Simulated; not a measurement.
Runs of the program on Pd. Symmetry: Fm-3m, No. 225, cubic system. Conventional cell: a = 3.893 Å, b = 3.893 Å, c = 3.893 Å, α = 90.00°, β = 90.00°, γ = 90.00°. Around Pd (site symmetry m-3m) lie 12 Pd at 2.75 Å.

```csv
task,level,cell,cutoff (eV),basis error allowed,gap on the mesh (eV),pressure (GPa),V0 of scaled cells (Å³/atom),B0 (GPa)
equation of state,PBEsol,as given,-,0.0005 eV/atom,-,-,(b),(a)
single point,PBEsol,as given,266,0.001 eV/atom,none,-3.0,-,-
single point,PBEsol,cell strained at random at fixed volume,275,0.001 eV/atom,none,-2.9,-,-
equation of state,r2SCAN,as given,-,0.001 eV/atom,-,-,14.91,186
band structure,r2SCAN,as given,266,0.001 eV/atom,-,2.1,-,-
```

Alike in all rows: potentials or basis all-electron LAPW, scalar-relativistic; no spin polarisation; k mesh 12 × 12 × 12; smearing fermi-dirac 0.05 eV.

Problem. Fill in the values left out.

Solution. (a) 205; (b) 14.53.

A k mesh can miss the band edges, and the runs leave out spin-orbit coupling on Pd.

A gap of «none» marks a metal or a gap under the smearing width.

Time and hardware: 5 timed runs behind this needed 5.1 to 52 s of wall time each (median 42 s), on one thread of various Arm Neoverse and Intel Xeon processors. Among them: r2SCAN band structure, 5.8 s; r2SCAN equation of state, 42 s. This isn't a like-for-like benchmark. The hosts were shared, and the program was a development build.
